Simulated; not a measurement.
Runs of the program on CuO. The typed cell holds 4 atoms: a = 2.880 Å, b = 2.880 Å, c = 5.176 Å, α = 89.81°, β = 89.81°, γ = 89.22°. The cell comes from a database or a generator and needn't be the stable form of this composition.

```tsv
task	level	potentials or basis	cell	k mesh	cutoff (eV)	smearing	basis error allowed	mesh quality	gap on the mesh (eV)	pressure (GPa)	relaxed volume (Å³/atom)	largest force (eV/Å)
relaxation of cell and atoms	PBEsol	all-electron LAPW, scalar-relativistic	relaxed	7 × 7 × 4	-	fermi-dirac 0.05 eV	0.002 eV/atom	coarse	-	0.0	(a)	-
phonons	PBEsol	all-electron LAPW, scalar-relativistic	as given	9 × 9 × 5	441	fermi-dirac 0.05 eV	0.002 eV/atom	not flagged	none	-	-	0.01
relaxation of cell and atoms	LDA	all-electron LAPW, scalar-relativistic	relaxed	7 × 7 × 4	-	fermi-dirac 0.05 eV	0.002 eV/atom	coarse	-	0.0	10.28	-
band structure	PBEsol	all-electron LAPW, scalar-relativistic	as given	9 × 9 × 5	413	fermi-dirac 0.05 eV	0.002 eV/atom	not flagged	-	-2.0	-	0.01
band structure	PBEsol	all-electron LAPW, non-relativistic	as given	9 × 9 × 5	413	fermi-dirac 0.05 eV	0.002 eV/atom	not flagged	-	0.3	-	0.01
single point	PBEsol	all-electron LAPW, scalar-relativistic	as given	5 × 5 × 3	413	fermi-dirac 0.03 eV	0.002 eV/atom	coarse	none	-2.3	-	0.01
density of states	PBEsol	all-electron PAW datasets made for the crystal	as given	9 × 9 × 5	480	fermi-dirac 0.05 eV	-	not flagged	none	-2.0	-	0.01
band structure	PBEsol	all-electron LAPW, inner shells corrected to Dirac's equation	as given	9 × 9 × 5	413	fermi-dirac 0.05 eV	0.002 eV/atom	not flagged	-	-2.0	-	0.01
```

Alike in all rows: no spin polarisation.

Problem. Fill in the values left out.

Solution. (a) 10.66.

Caveats: some runs use coarse meshes; the run has no spin polarisation; semilocal functionals often make such compounds metallic where correlation or magnetic order opens a gap, which also shifts bond lengths (some runs); the k mesh is thin for a metal, which can move the energy by tens of meV per atom (some runs); a metal's response needs a denser mesh (some runs); the program listed the state as in doubt (some runs); the program warned that the printed levels may be off, so bands, gaps and densities of states are rough (some runs).

A k mesh can miss the band edges.

A gap of «none» marks a metal or a gap under the smearing width.

Not every run made on this cell is shown here.

Timing: 8 timed runs behind this took 33 s to 47 min of wall time each (median 85 s), on 2 threads of various AMD EPYC and Arm Neoverse processors. Of these: PBEsol single point (4 atoms), 33 s; PBEsol band structure (3 runs, 4 atoms), 66 to 73 s each; LDA cell relaxation (4 atoms), 1.9 min; PBEsol cell relaxation (4 atoms), 1.9 min; PBEsol phonon run, 47 min. Launch command of the longest: `dft run input.yaml --threads 2 --pin off --max-ram 8192MiB --backend cpu --events-out ev --progress --plain --runs-dir out`. The times give a sense of scale, and aren't a controlled comparison. The hosts were shared, and the program was a development build.
